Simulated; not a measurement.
Runs of the program on CsI. Symmetry: Pm-3m, No. 221, cubic system. The conventional cell has a = 4.567 Å, b = 4.567 Å, c = 4.567 Å, α = 90.00°, β = 90.00°, γ = 90.00°. Cs (site symmetry m-3m) is surrounded by 8 I at 3.95 Å. I (site symmetry m-3m) has 8 Cs at 3.95 Å as nearest neighbours.

```tsv
task	level	potentials or basis	spin	cell	k mesh	cutoff (eV)	gap on the mesh (eV)	pressure (GPa)	relaxed volume (Å³/atom)
band structure	LDA	all-electron LAPW, relativistic spinors	SOC, no magnetisation	as given	5 × 5 × 5	91	3.28	-1.4	-
relaxation of cell and atoms	BLYP	all-electron LAPW, scalar-relativistic	off	relaxed	6 × 6 × 6	-	(b)	0.0	56.37
elastic constants	LDA	all-electron LAPW, scalar-relativistic	off	as given	5 × 5 × 5	97	3.58	-1.4	-
phonons	LDA	all-electron LAPW, scalar-relativistic	off	as given	5 × 5 × 5	97	3.58	-	-
relaxation of cell and atoms	revPBE+D3(BJ)	all-electron LAPW, scalar-relativistic	off	relaxed	6 × 6 × 6	-	4.02	0.0	49.05
relaxation of cell and atoms	PBEsol+D4	all-electron LAPW, scalar-relativistic	off	relaxed	6 × 6 × 6	-	3.97	0.0	(a)
```

Alike in all rows: smearing fermi-dirac 0.05 eV; basis error allowed 0.001 eV/atom.

Problem. Fill in the values left out.

Solution. (a) 44.20; (b) 3.44.

Caveats: spin-orbit coupling is left out, which moves the levels of the heavy elements (some runs); an odd mesh through Γ misses points on the zone boundary, where band edges often lie (some runs); the volume moved by over 15 % (some runs); the volume moved by +18 % from the deposited cell, more than functionals usually miss (some runs).

A k mesh can miss the band edges, and rows without SOC leave out spin-orbit coupling on Cs, I.

Runs at the PBE level aren't shown here.

Wall-clock times: revPBE+D3(BJ) cell relaxation (2 atoms), 9.8 s; LDA phonon run, 10 s; PBEsol+D4 cell relaxation (2 atoms), 12 s; BLYP cell relaxation (2 atoms), 14 s; LDA elastic-constant run (2 atoms), 18 s; LDA band structure with spin-orbit coupling (2 atoms), 37 s. They ran on one thread of Arm Neoverse V2. Each time covers all that its run computed. The hosts were shared with other jobs. The program was a development build.
